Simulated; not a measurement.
# Phonons of Ba2NCl (R-3m)

```yaml
crystal:
  lattice:
    - [2.02412, 1.16862, 7.54161]
    - [-2.02412, 1.16862, 7.54161]
    - [0.00000, -2.33725, 7.54161]
  atoms:
    - { symbol: Ba, position: [0.23140, 0.23140, 0.23140] }
    - { symbol: Ba, position: [0.76860, 0.76860, 0.76860] }
    - { symbol: N, position: [0.50000, 0.50000, 0.50000] }
    - { symbol: Cl, position: [0.00000, 0.00000, 0.00000] }
```

The conventional cell has a = 4.048 Å, b = 4.048 Å, c = 22.625 Å, α = 90.00°, β = 90.00°, γ = 120.00°. Around Ba (atom 1) lie 3 N at 2.76 Å. Around N (atom 3) lie 6 Ba at 2.76 Å. Cl (atom 4) has 6 Ba at 3.28 Å as nearest neighbours.

Level of theory, where no other is named: PBEsol, all-electron LAPW, scalar-relativistic. k mesh 6×6×6, fixed occupations, basis error target 0.5 meV/atom. The cell was relaxed by PAW under this functional, which moved its volume by -5 % from the database entry's. The structure is one entry of a database and needn't be the stable phase.

Atoms are displaced by 0.01 Å in the primitive cell, which gives the zone-centre modes alone. Negative values stand for unstable modes. The zone centre has no LO-TO term.

(1) Is the structure dynamically stable at these wave vectors?

(2) How do the optical zone-centre modes decompose, and which are active?

(3) How well do frozen-core PAW files reproduce these all-electron values?

(4) The cell is scaled evenly to 104.894 and 109.176 Å³ (from 107.035), with free atoms relaxed and the shape held, so these aren't the values under hydrostatic pressure. What are the mode Grüneisen parameters γ = −d ln ω/d ln V?

(5) Linear response on PAW files adds the field. What are the dielectric tensor, the Born charges and the LO shift?

## Answers

(1) Yes, no mode is unstable there; wave vectors off this mesh aren't tested.

(2) Point group -3m: Γ_opt = Eg + 2Eu + 2A2u + A1g.

```csv
label,cm⁻¹,activity,mostly
Eg,65.8,Raman,Ba (100 %)
Eu,72.3,IR,Cl (64 %)
Eu,140.4,IR,N (75 %)
A2u,141.6,IR,Cl (86 %)
A1g,147.1,Raman,Ba (100 %)
A2u,359.1,IR,N (94 %)
```

(3) With a cutoff of 420 eV and displacements of 0.0025 Å, the r.m.s. difference over the modes is 0.1 cm⁻¹; the largest difference is 140.3 (PAW) against 140.4 cm⁻¹ (LAPW).

(4) For the highest mode, 366.2 cm⁻¹ in the small cell and 352.4 in the large one give γ ≈ 0.96. From the change of the dynamical matrix on each mode:

| point | cm⁻¹ | γ |
| --- | --- | --- |
| Gamma | 65.8 | 1.67 |
| Gamma | 72.3 | 4.15 |
| Gamma | 140.4 | 2.53 |
| Gamma | 141.6 | 3.46 |
| Gamma | 147.1 | 0.94 |
| Gamma | 359.1 | 0.96 |

(5) ε∞ = (5.52, 5.52, 4.77) along x, y, z with local fields. Born charges (xx, yy, zz): Ba1 (2.69, 2.69, 2.24); Ba2 (2.69, 2.69, 2.24); N3 (-3.99, -3.99, -2.30); Cl4 (-1.39, -1.39, -2.18). For q along x the macroscopic field gives longitudinal modes at 109.2 (from 72.2), 347.8 (from 140.3) cm⁻¹. For q along z the macroscopic field gives longitudinal modes at 195.3 (from 141.6), 408.9 (from 359.1) cm⁻¹. Without the field the optical modes lie at 65.8 (Eg), 72.2 (Eu), 140.3 (Eu), 141.6 (A2u), 147.1 (A1g), 359.1 (A2u) cm⁻¹. With the ions free to follow the field, the program's ε₀ is (77.67, 77.67, 11.76). It goes as 1/ω² of soft polar modes here, so it is very sensitive to volume and functional.

Limits of these numbers: zone-boundary modes aren't tested; the frozen-core PAW files of the compared runs were fitted under PBE, their cores solved anew for this functional; semilocal gaps are low, and ε∞ tends to come out large.

Cost: 3 of the runs behind this (PBEsol phonon) took 54 s to 7.1 min of wall time each, on one thread of Intel Xeon Platinum 8375C (Ice Lake). Launch command: `dft run input.yaml --threads 1 --pin off --max-ram 3072MiB --backend cpu --events-out ev --progress --plain --runs-dir out`. The hosts were shared with other jobs. The program was a development build.
